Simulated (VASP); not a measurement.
Crystal: TiZn3.

```
CELL_PARAMETERS angstrom
3.88083 0.00000 0.00000
0.00000 3.88083 0.00000
0.00000 0.00000 3.88083
ATOMIC_POSITIONS crystal
Zn 0.50000 0.00000 0.50000
Zn 0.50000 0.50000 0.00000
Zn 0.00000 0.50000 0.50000
Ti 0.00000 0.00000 0.00000
```

The cell comes from a database or a generator and needn't be the stable form of this composition.

Base run:

```yaml
Program: VASP 6.6.1
Functional: PBE
Potentials_or_basis: VASP PAW PBE potentials, release 64 (Zn, Ti_sv)
Cutoff: 520 eV
k_mesh: 5 × 5 × 5
Occupations: fermi-dirac, width 0.05 eV
Spin: no spin polarisation
Hubbard_terms: Ti d U = 8 eV
```

Its results: band gap on the k mesh none (metal or under the smearing width); pressure 8.3 GPa.

The run is repeated on the same cell with these changes: hubbard terms from Ti d U = 8 eV to Ti d U = 2 eV. What comes out?

Band gap on the k mesh none (metal or under the smearing width); pressure 4.8 GPa.

Caveats: U without spin polarisation on a metal has little footing; the U is typed as a test and isn't derived for this compound.

Of two timed runs behind this (PBE+U single point; inputs of 4 atoms), the shorter took 23 s of wall time and the longer 24 s, on one MPI rank of Intel Xeon Platinum 8375C (Ice Lake). Launch command: `mpirun -np 1 vasp_std > vasp.out`. The hosts were shared, so the times are rough.
